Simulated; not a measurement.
**Strain response of SiRu**

Level of theory: DFT PBE, scalar-relativistic, plane waves, PAW. Run with 420 eV cutoff, 18×18×18 k-mesh, Gaussian smearing of 0.10 eV, no spin polarisation.

Reference structure (relaxed):

```xyz
2
Lattice="2.9360 0.0000 0.0000 0.0000 2.9360 0.0000 0.0000 0.0000 2.9360" Properties=species:S:1:pos:R:3 pbc="T T T"
Si    1.4680    1.4680    1.4680
Ru    0.0000    0.0000    0.0000
```

Deformation: biaxial strain in the a-b plane, with the length and tilt of c and the atoms relaxed, all within the symmetry that the strain leaves. Energies are extrapolated to zero smearing. On this cell's mesh the reference holds a stress of up to 0.14 GPa.

| strain (%) | ΔE (meV/atom) | a (Å) | b (Å) | c (Å) |
| --- | --- | --- | --- | --- |
| -6.0 | 174.1 | 2.760 | 2.760 | 3.098 |
| -4.0 | 77.5 | 2.819 | 2.819 | 3.015 |
| -2.0 | 19.0 | 2.877 | 2.877 | 2.971 |
| +0.0 | 0.0 | 2.936 | 2.936 | 2.936 |
| +2.0 | 16.9 | 2.995 | 2.995 | 2.909 |
| +4.0 | 64.4 | 3.053 | 3.053 | 2.884 |
| +6.0 | 137.7 | 3.112 | 3.112 | 2.862 |

Q: What stiffness (1/V) d²E/dε² at zero strain does a cubic fit over all points give?

A: A cubic fit gives (1/V) d²E/dε² = 1094 GPa at zero strain (twice the biaxial modulus).

Q: How does the free axis c answer a small strain?

A: Between the innermost points its strain is -0.53 times the applied one.

Wall times with 2 atoms in the input, where recorded: PBE single point, 7.6 s; PBE cell relaxation (6 runs), 69 s to 1.7 min each. They ran on one thread (processor not recorded). Launch command: `dft run input.yaml --threads 1 --pin off --max-ram 1331MiB --backend cpu --events-out ev --progress --plain --runs-dir out`. This isn't a like-for-like benchmark. The program was a development build.
